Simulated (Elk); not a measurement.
Run on Fe (Im-3m) — spiral at q = 0

These are results of DFT, LDA (Perdew-Wang), all-electron APW+lo, Dirac cores, scalar-relativistic bands in Elk 11.2.3 with local patches, not measurements.

Command: `OMP_NUM_THREADS=2 elk`

```
tasks
  0

xctype
  3

rgkmax
  7.5

gmaxvr
  14.0

lmaxapw
  9

lmaxo
  7

lmaxi
  2

nrmtscf
  1.5

nempty
  14

epspot
  1e-05

epsengy
  1e-06

maxscl
  160

lradstp
  4

swidth
  0.0018375

reducebf
  0.5

spinpol
  .true.

spinsprl
  .true.

sppath
  './'

avec
  -2.72687479783 2.72687479783 2.72687479783
  2.72687479783 -2.72687479783 2.72687479783
  2.72687479783 2.72687479783 -2.72687479783

atoms
  1
  'Fe.in'
  1
  0.000000000000 0.000000000000 0.000000000000   -0.50000 0.00000 0.00000

ngridk
  12 12 12

vqlss
  0.00000000 0.00000000 0.00000000
```

Muffin-tin radii in the species files: Fe 2.17 bohr. Elk works in atomic units; in this build a moment starts against its seed field.

INFO.OUT, last loops:

```


┌──────────────────┐
│ Loop number : 23 │
└──────────────────┘

Energies :
 Fermi                       :     0.31273553837704
 sum of occupied eigenvalues :     -734.75781914155
 electron kinetic            :      1287.0402977290
 core electron kinetic       :      1146.2841431698
 Coulomb                     :     -2503.9590982089
 Coulomb potential           :     -1950.7735961096
 nuclear-nuclear             :     -225.54407464000
 electron-nuclear            :     -2614.2331656798
 Hartree                     :      335.81814211090
 Madelung                    :     -1528.5723001541
 xc potential                :     -70.920691253314
 xc effective B-field        :    -0.10382946769579
 external B-field            :      0.0000000000000
 exchange                    :     -51.433756301335
 correlation                 :     -2.2225173964077
 electron entropic           :    -0.31361683088107E-03
 total energy                :     -1270.5753877945
 (external B-field energy excluded from total)

Density of states at Fermi energy :    29.70038015
 (states/Hartree/unit cell)

Estimated indirect band gap :   0.3172311697E-03
 from k-point 55 to k-point 52
Estimated direct band gap   :   0.4335073351E-02
 at k-point 61

Charges :
 core                        :    10.00000000
 valence                     :    16.00000000
 interstitial                :    1.485475646
 muffin-tins (core leakage)
  species : 1 (Fe)
   atom 1                    :    24.51452435     ( -0.7546662371E-06)
 total in muffin-tins        :    24.51452435
 total calculated charge     :    26.00022678
 total charge                :    26.00000000
 error                       :   0.2267765546E-03

Moments :
 interstitial                :  -0.2163802510E-01 -0.7750845652E-06  0.1981354526E-06
 muffin-tins
  species : 1 (Fe)
   atom 1                    :    2.301458952      0.4170244105E-04 -0.1844326347E-06
 total in muffin-tins        :    2.301458952      0.4170244105E-04 -0.1844326347E-06
 total moment                :    2.279820927      0.4092735648E-04  0.1370281787E-07

RMS change in Kohn-Sham potential (target) :   0.6877101956E-08 (  0.1000000000E-04)
Absolute change in total energy (target)   :   0.6933971690E-06 (  0.1000000000E-05)

Convergence targets achieved

┌──────────────────┐
│ Loop number : 24 │
└──────────────────┘

Energies :
 Fermi                       :     0.31273553661992
 sum of occupied eigenvalues :     -734.75781915276
 electron kinetic            :      1287.0402977071
 core electron kinetic       :      1146.2841431891
 Coulomb                     :     -2503.9590981836
 Coulomb potential           :     -1950.7735961473
 nuclear-nuclear             :     -225.54407464000
 electron-nuclear            :     -2614.2331655856
 Hartree                     :      335.81814204200
 Madelung                    :     -1528.5723001100
 xc potential                :     -70.920691196103
 xc effective B-field        :    -0.10382947100117
 external B-field            :      0.0000000000000
 exchange                    :     -51.433756299142
 correlation                 :     -2.2225173961069
 electron entropic           :    -0.31361693276067E-03
 total energy                :     -1270.5753877886
 (external B-field energy excluded from total)

Density of states at Fermi energy :    29.70039319
 (states/Hartree/unit cell)

Estimated indirect band gap :   0.3172346239E-03
 from k-point 55 to k-point 52
Estimated direct band gap   :   0.4335068238E-02
 at k-point 61

Charges :
 core                        :    10.00000000
 valence                     :    16.00000000
 interstitial                :    1.485475652
 muffin-tins (core leakage)
  species : 1 (Fe)
   atom 1                    :    24.51452435     ( -0.7546664467E-06)
 total in muffin-tins        :    24.51452435
 total calculated charge     :    26.00022678
 total charge                :    26.00000000
 error                       :   0.2267765532E-03

Moments :
 interstitial                :  -0.2163809745E-01 -0.7833803822E-06  0.1975954531E-06
 muffin-tins
  species : 1 (Fe)
   atom 1                    :    2.301458937      0.4257352727E-04 -0.1807700939E-06
 total in muffin-tins        :    2.301458937      0.4257352727E-04 -0.1807700939E-06
 total moment                :    2.279820840      0.4179014689E-04  0.1682535915E-07

┌──────────────────────────────┐
│ Self-consistent loop stopped │
└──────────────────────────────┘

Wrote STATE.OUT
```

Site moments (μB): Fe 2.30. Cell moment 2.28 μB in the turning frame.

Elk makes no search for lower states. The magnetic state is the one that this cell and start allow. It needn't be the compound's measured order, which may need a larger cell or be absent.

It took 46 s on 2 threads of Intel(R) Xeon(R) Platinum 8259CL CPU @ 2.50GHz (Skylake/Cascade Lake), with other jobs on the host, peak memory 0.07 GiB.
